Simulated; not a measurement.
Ti₅Si₃: field gradients against cell size

Reference cell: a COD entry, ions relaxed with PBE at fixed cell.

Space group P6_3/mcm (No. 193); a = 7.4650, c = 5.1620 Å, γ = 120.00°.

```
site  Wyckoff  site symmetry       x       y       z
 Ti1       4d            3.2  0.3333  0.6667  0.0000
 Ti5       6g            m2m  0.2507  0.0000  0.2500
  Si       6g            m2m  0.6083  0.0000  0.2500
```

One atom of each set is listed.

Level of theory: DFT, PBE, plane waves and PAW, scalar-relativistic, 420 eV cutoff, Γ-centred 6×6×7 k-points, Fermi–Dirac smearing 0.05 eV.

The cell is scaled uniformly, and the ions relax again at each size.

(1) How do the gradients (10²¹ V/m²) respond?

With no gap above 0.1 eV, as in a metal, the gradients converge slowly in k; expect changes of a tenth or more on a denser mesh.

## Answers

(1) 

```csv
V/V₀,Ti1 V_zz (η),Ti5 V_zz (η),Si V_zz (η)
0.94,-0.84 (0.00),-3.87 (0.25),3.50 (0.68)
0.96,-0.99 (0.00),-3.84 (0.24),3.43 (0.66)
0.98,-1.13 (0.00),-3.83 (0.22),3.35 (0.64)
1.00,-1.25 (0.00),-3.79 (0.21),3.28 (0.62)
1.02,-1.35 (0.00),-3.76 (0.20),3.21 (0.60)
1.04,-1.44 (0.00),-3.72 (0.19),3.14 (0.57)
1.06,-1.52 (0.00),-3.71 (0.19),3.06 (0.55)
```

Logarithmic slopes d ln|V_zz|/d ln V over the series: Ti1 4.9, Ti5 -0.4, Si -1.1. Point charges on a uniformly scaled lattice would give −1; atoms that shift within the cell as it changes, and charge that moves in the bonds, make the difference.

Time and hardware: 7 timed runs behind this (inputs of 16 atoms) needed 10 to 17 s of wall time each (median 13 s), on 4 threads of AMD EPYC 9R45 (Zen 5). Launch command: `dft run input.yaml --threads 4 --pin off --max-ram 8192MiB --backend cpu --events-out ev --progress --plain --runs-dir out`. The hosts were shared, so the times are rough. The program was a development build.
